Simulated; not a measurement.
Input file:

```yaml
crystal:
  lattice:
    - [3.6218125782, 0.0, 0.0]
    - [-1.8109062891, 3.1365817005, 0.0]
    - [0.0, 0.0, 6.25138471]
  atoms:
    - { symbol: Mg, position: [0.0, 0.0, 0.0] }
    - { symbol: Cl, position: [0.3333333333, 0.6666666667, 0.1990042634] }
    - { symbol: Cl, position: [0.6666666667, 0.3333333333, 0.8009957366] }
basis:
  ecutwfc: 420
kpoints:
  mp_grid: { grid: [9, 9, 4] }
hamiltonian:
  xc: lda
scf:
  occupations: { method: gaussian, width: 0.02 }
output:
  forces: true
  stress: true
  eigenvalues: true
```

Run as
```bash
dft run input.yaml --threads 1 --pin off --max-ram 1331MiB --backend cpu --events-out ev --progress --plain --runs-dir out
```

These are results of an electronic-structure code, DFT LDA, scalar-relativistic, plane waves, PAW, not measurements.

Abridged output (iterations and final results):

```
SCF iter   1: F=—  HF=-3995.310605 eV  |F-HF|=—  |Δ(HF+E_count)|=         —  Δρ=6.64e-3  dr2=2.34e-2  ethr=1.77e-3  ⟨swp⟩=6.5  Hψ=3918  notcnv=0
SCF iter   2: F=—  HF=-3995.300254 eV  |F-HF|=—  |Δ(HF+E_count)|=   1.04e-2  Δρ=3.23e-3  dr2=5.50e-3  ethr=9.75e-5  ⟨swp⟩=3.0  Hψ=1714  notcnv=0
SCF iter   3: F=—  HF=-3995.298308 eV  |F-HF|=—  |Δ(HF+E_count)|=   1.95e-3  Δρ=5.28e-4  dr2=1.50e-4  ethr=2.29e-5  ⟨swp⟩=2.7  Hψ=1308  notcnv=0
SCF iter   4: F=—  HF=-3995.298304 eV  |F-HF|=—  |Δ(HF+E_count)|=   4.08e-6  Δρ=1.16e-4  dr2=1.49e-5  ethr=6.26e-7  ⟨swp⟩=2.2  Hψ=964  notcnv=0
SCF iter   5: F=—  HF=-3995.298301 eV  |F-HF|=—  |Δ(HF+E_count)|=   2.58e-6  Δρ=3.12e-5  dr2=1.03e-6  ethr=6.20e-8  ⟨swp⟩=2.0  Hψ=950  notcnv=0
SCF iter   6: F=—  HF=-3995.298302 eV  |F-HF|=—  |Δ(HF+E_count)|=   9.25e-7  Δρ=1.17e-5  dr2=1.19e-7  ethr=4.17e-10  ⟨swp⟩=6.1  Hψ=3269  notcnv=0
SCF iter   7: F=-3995.298302 eV  HF=-3995.298302 eV  |F-HF|=1.84e-9  |Δ(HF+E_count)|=   2.57e-8  Δρ=1.47e-6  dr2=3.04e-9  ethr=4.17e-10  ⟨swp⟩=5.0  Hψ=2681  notcnv=0
SCF 1 converged in 7 iterations: F = -3995.298302 eV  dr2 = 3.04e-9
SCF converged after 7 iterations
Free energy (F): -3995.298302 eV
Harris-Foulkes:  -3995.298302 eV  (|F-HF|=1.84e-9)
Internal energy: -3995.298302 eV  (E = F + TS)
E sigma→0 (E₀):  -3995.298302 eV
Fermi energy:    4.028851 eV
--- Per-component energies (eV) ---
  E_band       = -426.429029
  E_kinetic    = 402.323168
  E_local      = -2728.091269  (includes V_loc(G=0)·N_el)
  E_nonlocal   = 156.574732
  E_hartree    = 1025.185641
  E_xc         = -242.270385
  E_vxc        = -282.502912  (∫ρ·V_xc dr)
  E_paw        = -1521.884690  (= ΣΔE_a)
  E_vpaw       = -25.105796  (= ΣTr[D̂ρ^β])
  E_aug_tail   = 0.000198  (compensation charges beyond the density's cutoff)
  E_ewald      = -1087.667159
  E_core_change = 0.531463  (= ΣΔE_core)
  E_smearing   =  0.000000  (= −TS)
--- Forces (eV/Å), atoms counted from 1 ---
  atom   1  Mg     0.00000000     0.00000000     0.00000000
  atom   2  Cl     0.00000000     0.00000000     0.75545398
  atom   3  Cl     0.00000000     0.00000000    -0.75545398
--- Stress (GPa, compression-positive) ---
        1.143792       0.000000       0.000000
        0.000000       1.143792       0.000000
        0.000000       0.000000       3.533732
  P = ⅓ Tr σ = 1.9404 GPa (19.404 kbar)
--- Band table (eV; the first three rows and the last of 43) ---
  k-point 0: bands = ["-71.2506", "-38.6903", "-38.6771", "-38.6771", "-12.7293", "-11.6627", "-1.7561", "0.3457", "0.3457", "0.9353", "0.9353", "1.1997", "6.7835", "8.0763", "11.0552", "11.0552"]
  k-point 1: bands = ["-71.2506", "-38.6903", "-38.6771", "-38.6771", "-12.7124", "-11.6881", "-1.5871", "0.3532", "0.3532", "0.8937", "0.9271", "0.9271", "7.2040", "8.0931", "10.6083", "11.0205"]
  k-point 2: bands = ["-71.2506", "-38.6903", "-38.6771", "-38.6771", "-12.6948", "-11.7142", "-1.3777", "0.3609", "0.3609", "0.5607", "0.9188", "0.9188", "7.7664", "8.0483", "10.0665", "10.9894"]
  k-point 42: bands = ["-71.2502", "-38.6889", "-38.6826", "-38.6826", "-11.6691", "-11.6691", "-2.0431", "-1.5923", "-1.5923", "-0.5652", "0.7936", "0.7936", "9.6574", "10.6052", "10.6052", "11.1497"]
```

The calculation finished and met its thresholds.

 The cell holds layers, and where no dispersion correction was added their binding is poorly described.

The LDA single point behind this (3 atoms in its input) took 2.1 s of wall time on one thread (processor not recorded). The program was a development build.
